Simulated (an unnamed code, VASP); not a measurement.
Given: the input of a run of the unnamed code on CuI.

Contents of input.yaml:

```yaml
crystal:
  lattice:
    - [4.3945312646, 0.0, 0.0]
    - [-2.1972656323, 3.8057757129, 0.0]
    - [0.0, 0.0, 7.229054911]
  atoms:
    - { symbol: I, position: [0.6666666667, 0.3333333333, 0.885] }
    - { symbol: I, position: [0.3333333333, 0.6666666667, 0.385] }
    - { symbol: Cu, position: [0.6666666667, 0.3333333333, 0.5] }
    - { symbol: Cu, position: [0.3333333333, 0.6666666667, 0.0] }
hamiltonian:
  xc: pbe
  pseudopotentials: { kind: paw }
kpoints:
  mp_grid: { grid: [7, 7, 4] }
scf:
  occupations: { method: fermi_dirac, width: 0.05 }
output:
  forces: true
  stress: true
  eigenvalues: true
```

Potentials or basis: unnamed-code PAW.

The run is started by

```bash
$ dft run input.yaml --threads 2 --pin off --max-ram 5120MiB --backend cpu --events-out ev --progress --plain --runs-dir out
```

Task: Set up the same calculation for VASP 6.6.1. Potentials there: VASP PAW PBE potentials, release 64 (I, Cu).

Result: As run (the cutoff follows the program's own potentials):

The input INCAR:

```
SYSTEM = CuI
ALGO = Normal ; EDIFF = 1E-7
ENCUT = 520 ; GGA = PE
ISIF = 2 ; ISMEAR = -1
LASPH = .TRUE. ; LCHARG = .FALSE.
LREAL = .FALSE. ; LWAVE = .FALSE.
NBANDS = 26 ; NELM = 80
PREC = Accurate ; SIGMA = 0.05
```

File KPOINTS:

```
k-points
0
G
  7 7 4
  0 0 0
```

File POSCAR:

```
CuI
1.0
    4.3945312646      0.0000000000      0.0000000000
   -2.1972656323      3.8057757129      0.0000000000
    0.0000000000      0.0000000000      7.2290549110
I Cu
2 2
Direct
    0.6666666667      0.3333333333      0.8850000000
    0.3333333333      0.6666666667      0.3850000000
    0.6666666667      0.3333333333      0.5000000000
    0.3333333333      0.6666666667      0.0000000000
```

Potentials or basis: VASP PAW PBE potentials, release 64 (I, Cu).

Run with:

```sh
$ cat potpaw_PBE.64/I/POTCAR potpaw_PBE.64/Cu/POTCAR > POTCAR
$ mpirun -np 1 vasp_std > vasp.out
```

Both were run:

|  | VASP | unnamed code | unnamed code less VASP |
| --- | --- | --- | --- |
| gap on the k mesh at the Fermi level (eV) | 0.98 | 0.96 | -0.018 |
| least direct gap on the mesh (eV) | 0.98 | 0.96 | -0.018 |
| pressure (GPa) | -2.2 | -2.2 | -0.02 |
| largest component of the traceless stress (GPa) | 0.26 | 0.25 | -0.006 |
| rms of the force components (eV/Å) | 0.052 | 0.051 | -0.0009 |

Atom by atom the forces differ by 0.001 eV/Å (rms over components). The two sets of potentials don't hold the same shells in valence.

Caveats: spin-orbit coupling is left out, which moves the levels of the heavy elements; odd divisions of the mesh miss points on the zone boundary, where band edges often lie, so the gap on the mesh can be too wide (unnamed code).

Cost of the runs:

- unnamed code: 5.2 s of wall time on 2 threads of an Arm Neoverse V2, started by `dft run input.yaml --threads 2 --pin off --max-ram 5120MiB --backend cpu --events-out ev --progress --plain --runs-dir out`.

Each run was timed once on a host shared with other jobs, which can slow it. A time includes anything else that the run computed. The unnamed code was a development build. These times show the scale of the cost.
